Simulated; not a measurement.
# Ta2Se (P4/nmm): settings compared

One crystal, Ta2Se, is run at these levels: r2SCAN, r2SCAN+U; tasks: band structure.

Program: an electronic-structure code. These are calculated values, not measurements. Logs are shortened: lines on timing, memory, paths and dates and some standing lists are left out, and cuts for length are marked.

### 1 The crystal as given

The structure is tetragonal, space group P4/nmm (No. 129). The conventional cell has a = 3.375 Å, b = 3.375 Å, c = 9.832 Å, α = 90.00°, β = 90.00°, γ = 90.00°. Around Ta (site symmetry 4mm) lie 9 Ta at 2.83 to 3.17 Å and 1 Se at 2.84 Å. Ta (site symmetry 4mm) has 4 Se at 2.67 Å and 4 Ta at 2.90 Å as nearest neighbours. Se (site symmetry 4mm) has 5 Ta at 2.67 to 2.84 Å as nearest neighbours.

### 2 Band structure, r2SCAN

Contents of input.yaml:

```yaml
crystal:
  lattice:
    - [3.375, 0.0, 0.0]
    - [0.0, 3.375, 0.0]
    - [0.0, 0.0, 9.832]
  atoms:
    - { symbol: Ta, position: [0.0, 0.5, 0.9224] }
    - { symbol: Ta, position: [0.5, 0.0, 0.0776] }
    - { symbol: Ta, position: [0.0, 0.5, 0.2447] }
    - { symbol: Ta, position: [0.5, 0.0, 0.7553] }
    - { symbol: Se, position: [0.0, 0.5, 0.6335] }
    - { symbol: Se, position: [0.5, 0.0, 0.3665] }
hamiltonian:
  xc: r2scan
  pseudopotentials: { kind: paw }
kpoints:
  mp_grid: { grid: [8, 8, 3] }
  band_path:
    path:
      - [[0.0, 0.0, 0.0], [0.0, 0.5, 0.0], [0.5, 0.5, 0.0], [0.0, 0.0, 0.0], [0.0, 0.0, 0.5], [0.0, 0.5, 0.5], [0.5, 0.5, 0.5], [0.0, 0.0, 0.5]]
      - [[0.0, 0.5, 0.0], [0.0, 0.5, 0.5]]
      - [[0.5, 0.5, 0.0], [0.5, 0.5, 0.5]]
    npoints: 14
scf:
  occupations: { method: fermi_dirac, width: 0.05 }
  n_extra_bands: 15
output:
  forces: true
  stress: true
  eigenvalues: true
  fatbands: true
  write_density: true
  write_potential: true
  elf: true
  volumetric_format: npy
```

Potentials or basis: built-in PAW.

On the command line:

```
> dft run input.yaml --threads 2 --pin off --max-ram 5632MiB --backend cpu --events-out ev --progress --plain --runs-dir out
```

The program printed:

```text
Warning: RAYON_NUM_THREADS=2 ignored (pool sized by the plan → 2); use --threads N
scf.n_extra_bands = 15 over 42 filled bands (N_el = 84.0): the run solves 57 bands
Engine: dft, aarch64-unknown-linux-gnu
Pseudopotentials: kind: paw
Pseudopotential: Ta, paw, valence charge 13, recommended cutoff 500 eV (meta_gga), Ta.paw
Pseudopotential: Se, paw, valence charge 16, recommended cutoff 500 eV (meta_gga), Se.paw
Functional definition: r2SCAN
  parameter k0 = 0.174
  parameter k1 = 0.065
  parameter a1 = 4.9479
  exchange = r2scan_x(k0 = k0, k1 = k1, a1 = a1)
  correlation = r2scan_c
Crystal: 6 atoms, lattice volume = 111.993 Å³
Basis set: ecut = 500 eV, 2835 PW (Γ), exchange–correlation on 100×100×288 points (64 copies of the dense FFT grid, shifted against one another)
Bands: 57, of which v1, the nominal top of the filled ones, is band 42 counted from 1 (41 counted from 0)
Symmetry: 16 space group operations
Space group: P4/nmm (ITA 129), of the structure as read, at distance tolerance 4.8e-5 Å
k-points: 30 of 192
Non-local potential: Ta, projectors of the file, l = 0: 3, l = 1: 2, l = 2: 2, l = 3: 1
Non-local potential: Se, projectors of the file, l = 0: 2, l = 1: 2, l = 2: 3, l = 3: 1
PAW form: soft (Blöchl's): semilocal exchange-correlation on the pseudo side does not see the compensation charge
PAW frozen core: Ta, regenerated for the run's functional (the file was generated under x = pbe(κ = 0.804, μ = 0.2195149727645171), c = pbe(β = 0.06672455060314922))
PAW frozen core: Se, regenerated for the run's functional (the file was generated under x = pbe(κ = 0.804, μ = 0.2195149727645171), c = pbe(β = 0.06672455060314922))
PAW one-centre angular grid: Ta, 590 points (default); XC on 160 Gauss nodes
PAW one-centre angular grid: Se, 590 points (default); XC on 160 Gauss nodes
Initial density: superposition of atomic densities (neutral atoms: chi_scale 0, normalization atom), corrected by the library's trained network
Initial wavefunctions: pseudopotential atomic-orbital guess
Functional: x = r2scan, c = r2scan; τ floored in thin density (d = 2e-4 eV/Å³)
SCF iter   1: F=—  HF=-50736.540454 eV  |F-HF|=—  |Δ(HF+E_count)|=         —  Δρ=8.26e-3  dr2=1.22e-1  dr2_τ=8.61e-2  ethr=1.77e-3  ⟨swp⟩=5.9  Hψ=6559  notcnv=0  defer=67
preconditioner: auto → Kerker (q_TF=auto, 2.601 Å⁻¹)  [metal: Δε(μ)=0.043 eV  Ē_g=8.428 eV  σ=0.050 eV  W_gap=0.21  n_scr=28 (ndim 8)  ℏωp=19.8 eV  f_vac=0.000  D(μ)=3.17/eV (n_scr^D=26)]
SCF iter   2: F=—  HF=-50736.649075 eV  |F-HF|=—  |Δ(HF+E_count)|=   1.09e-1  Δρ=5.28e-3  dr2=3.32e-2  dr2_τ=1.85e-3  ethr=1.46e-4  ⟨swp⟩=2.0  Hψ=2704  notcnv=0  defer=154
SCF iter   3: F=—  HF=-50736.655041 eV  |F-HF|=—  |Δ(HF+E_count)|=   5.97e-3  Δρ=1.58e-3  dr2=9.47e-3  dr2_τ=4.85e-4  ethr=3.96e-5  ⟨swp⟩=2.3  Hψ=2086  notcnv=0  defer=154
SCF iter   4: F=—  HF=-50736.654910 eV  |F-HF|=—  |Δ(HF+E_count)|=   1.31e-4  Δρ=5.53e-4  dr2=1.10e-3  dr2_τ=1.81e-5  ethr=1.13e-5  ⟨swp⟩=2.6  Hψ=2530  notcnv=0  defer=154
SCF iter   5: F=—  HF=-50736.654897 eV  |F-HF|=—  |Δ(HF+E_count)|=   1.29e-5  Δρ=1.80e-4  dr2=3.09e-4  dr2_τ=1.15e-5  ethr=1.30e-6  ⟨swp⟩=2.2  Hψ=1963  notcnv=0  defer=154
SCF iter   6: F=—  HF=-50736.654868 eV  |F-HF|=—  |Δ(HF+E_count)|=   2.94e-5  Δρ=6.85e-5  dr2=3.20e-5  dr2_τ=5.46e-7  ethr=3.68e-7  ⟨swp⟩=2.1  Hψ=2609  notcnv=0  defer=154
SCF iter   7: F=—  HF=-50736.654869 eV  |F-HF|=—  |Δ(HF+E_count)|=   1.19e-6  Δρ=3.35e-5  dr2=3.93e-6  dr2_τ=2.75e-7  ethr=3.82e-8  ⟨swp⟩=2.3  Hψ=2124  notcnv=0  defer=154
SCF iter   8: F=—  HF=-50736.654868 eV  |F-HF|=—  |Δ(HF+E_count)|=   5.91e-7  Δρ=1.30e-5  dr2=4.35e-7  dr2_τ=1.10e-8  ethr=4.68e-9  ⟨swp⟩=2.0  Hψ=2689  notcnv=0  defer=154
SCF iter   9: F=-50736.654868 eV  HF=-50736.654868 eV  |F-HF|=2.47e-9  |Δ(HF+E_count)|=   6.04e-8  Δρ=4.17e-6  dr2=2.34e-8  dr2_τ=1.28e-9  ethr=1.19e-10  ⟨swp⟩=15.1  Hψ=10889  notcnv=0
SCF 1 converged in 9 iterations: F = -50736.654868 eV  dr2 = 2.34e-8
NSCF: frozen V_eff on 129 k-points
SCF converged after 9 iterations
Free energy (F): -50736.654868 eV
Harris-Foulkes:  -50736.654868 eV  (|F-HF|=2.47e-9)
Internal energy: -50736.629729 eV  (E = F + TS)
E sigma→0 (E₀):  -50736.642299 eV
Entropy (-TS):   -0.025139 eV (-4.190 meV/atom)
Fermi energy:    16.942723 eV
--- Per-component energies (eV) ---
  E_band       = -1157.762723
  E_kinetic    = 1710.447307
  E_local      = -6680.795186  (includes V_loc(G=0)·N_el)
  E_nonlocal   = -1130.440519
  E_hartree    = 3030.416591
  E_xc         = -1017.185765
  E_vxc        = -1103.307175  (∫ρ·V_xc dr)
  E_paw        = -37542.766570  (= ΣΔE_a)
  E_vpaw       = -69.435711  (= ΣTr[D̂ρ^β])
  E_aug_tail   = -0.000104  (compensation charges beyond the density's cutoff)
  E_vtau       = 54.938846  (kinetic-family band-sum trace: ∫τ·v_τ [+ j·A + Jᵃ·Aᵃ] dr)
  E_ewald      = -9099.750821
  E_core_change = -6.554662  (= ΣΔE_core)
  E_smearing   = -0.025139  (= −TS)
  E_closure    = 0.000000  (closes the sum)
  Σ components = -50736.654868   (vs F -50736.654868, Δ=0.00e0)
--- Forces (eV/Å), atoms counted from 1 ---
  atom   1  Ta     0.00000000     0.00000000    -0.00437750
  atom   2  Ta    -0.00000000     0.00000000     0.00437750
  atom   3  Ta     0.00000000     0.00000000    -0.09998169
  atom   4  Ta     0.00000000     0.00000000     0.09998169
  atom   5  Se     0.00000000     0.00000000     0.15412642
  atom   6  Se     0.00000000     0.00000000    -0.15412642
  max |Σ_I F_I| component: 5.42e-20 eV/Å
--- Stress (GPa, compression-positive) ---
        0.516138       0.000000       0.000000
        0.000000       0.516138       0.000000
        0.000000       0.000000       1.181366
  P = ⅓ Tr σ = 0.7379 GPa (7.379 kbar)
--- Band table (eV; the first three rows and the last of 30) ---
  k-point 0: bands = ["-53.4358", "-53.4350", "-52.4626", "-52.3407", "-32.9875", "-32.9873", "-32.9814", "-32.9814", "-32.9804", "-32.9804", "-32.9676", "-32.9673", "-32.9621", "-32.9618", "-19.3510", "-19.3510", "-19.3336", "-19.3336", "-19.2867", "-19.2407", "-18.5866", "-18.3995", "-18.3995", "-18.1656", "-17.9138", "-17.9138", "0.4487", "1.1128", "8.6083", "10.8822", "11.1155", "12.5728", "12.7175", "13.4662", "13.4662", "13.5690", "14.0338", "14.0338", "15.7234", "16.8128", "17.0782", "17.0782", "17.2474", "17.2474", "17.6614", "18.3048", "18.6739", "19.2285", "19.3971", "19.3971", "19.4473", "19.7832", "20.7037", "21.0492", "22.3476", "22.4016", "22.4802"]
  k-point 1: bands = ["-53.4358", "-53.4350", "-52.4626", "-52.3407", "-32.9875", "-32.9873", "-32.9814", "-32.9814", "-32.9804", "-32.9804", "-32.9676", "-32.9673", "-32.9621", "-32.9618", "-19.3510", "-19.3510", "-19.3336", "-19.3336", "-19.2872", "-19.2401", "-18.5866", "-18.3995", "-18.3995", "-18.1656", "-17.9139", "-17.9139", "0.4663", "1.0893", "8.9288", "9.8005", "12.0758", "12.5795", "12.6939", "13.4754", "13.4754", "13.5500", "14.0209", "14.0209", "15.7565", "16.8144", "17.0770", "17.0770", "17.2370", "17.2370", "17.6573", "18.0571", "18.1698", "19.1675", "19.4524", "19.4773", "19.4773", "20.0739", "20.7558", "21.1256", "22.2891", "22.2891", "22.3434"]
  k-point 2: bands = ["-53.4345", "-53.4338", "-52.4574", "-52.3448", "-32.9873", "-32.9871", "-32.9814", "-32.9813", "-32.9805", "-32.9804", "-32.9678", "-32.9675", "-32.9617", "-32.9614", "-19.3801", "-19.3772", "-19.3418", "-19.3271", "-19.2962", "-19.2400", "-18.5770", "-18.4435", "-18.3852", "-18.1255", "-17.9349", "-17.9343", "0.5975", "1.2383", "8.8579", "10.9621", "11.0218", "12.3430", "12.7725", "12.7860", "13.3702", "13.5696", "13.8654", "14.3430", "15.8928", "16.4705", "16.5625", "16.8839", "17.0983", "17.2587", "17.6200", "18.5811", "18.6246", "18.6350", "19.5627", "19.6116", "19.9375", "20.4969", "20.9869", "21.5979", "21.7732", "22.0418", "22.7616"]
  k-point 29: bands = ["-53.4204", "-53.4204", "-52.3912", "-52.3912", "-32.9853", "-32.9853", "-32.9826", "-32.9826", "-32.9812", "-32.9812", "-32.9693", "-32.9693", "-32.9565", "-32.9565", "-19.5607", "-19.5607", "-19.5197", "-19.5197", "-19.1915", "-19.1915", "-18.6121", "-18.6121", "-18.3757", "-18.3757", "-17.9481", "-17.9481", "2.2630", "2.2630", "10.0959", "10.0959", "10.8686", "10.8686", "11.4424", "11.4424", "13.4822", "13.4822", "14.6460", "14.6460", "14.8527", "14.8527", "16.3127", "16.3127", "18.0241", "18.0241", "19.9905", "19.9905", "20.3198", "20.3198", "20.4798", "20.4798", "21.0163", "21.0163", "21.4870", "21.4870", "21.5119", "21.5119", "23.6956"]
```

Run time: 57 s. Hardware: 2 threads of Arm Neoverse V1, shared host; peak memory 0.9 GiB.

What came out:

```
Free energy            : -50736.6549 eV
Pressure               : 0.7 GPa
Largest force          : 0.154 eV/Å
Band gap on the k mesh : none (metal or under the smearing width)
```

Forces in eV/Å, atoms in the order of the input:
```
Ta   0.000  0.000 -0.004
Ta   0.000  0.000  0.004
Ta   0.000  0.000 -0.100
Ta   0.000  0.000  0.100
Se   0.000  0.000  0.154
Se   0.000  0.000 -0.154
```

Levels at the corners of the path, in eV from the Fermi level:
```tsv
point	band 39	band 40	band 41	band 42	band 43	band 44	band 45	band 46
Γ	-1.22	-0.13	0.14	0.14	0.30	0.30	0.72	1.36
X	-1.52	-1.52	-1.38	-1.38	0.54	0.54	1.24	1.24
M	-2.09	-2.09	-0.65	-0.65	1.48	1.48	2.96	2.96
Γ	-1.22	-0.13	0.14	0.14	0.30	0.30	0.72	1.36
Z	-1.18	-0.13	0.13	0.13	0.29	0.29	0.71	1.03
R	-1.56	-1.56	-1.15	-1.15	0.77	0.77	1.47	1.47
A	-2.09	-2.09	-0.62	-0.62	0.96	0.96	3.07	3.07
Z	-1.18	-0.13	0.13	0.13	0.29	0.29	0.71	1.03
X	-1.52	-1.52	-1.38	-1.38	0.54	0.54	1.24	1.24
R	-1.56	-1.56	-1.15	-1.15	0.77	0.77	1.47	1.47
M	-2.09	-2.09	-0.65	-0.65	1.48	1.48	2.96	2.96
A	-2.09	-2.09	-0.62	-0.62	0.96	0.96	3.07	3.07
```

Caveat: spin-orbit coupling is left out, which moves the levels of the heavy elements; the PAW data sets come from PBE, with cores solved anew for the run's functional, which leaves a small shift of forces and pressure.

(Part 1 of 2 ends here.)
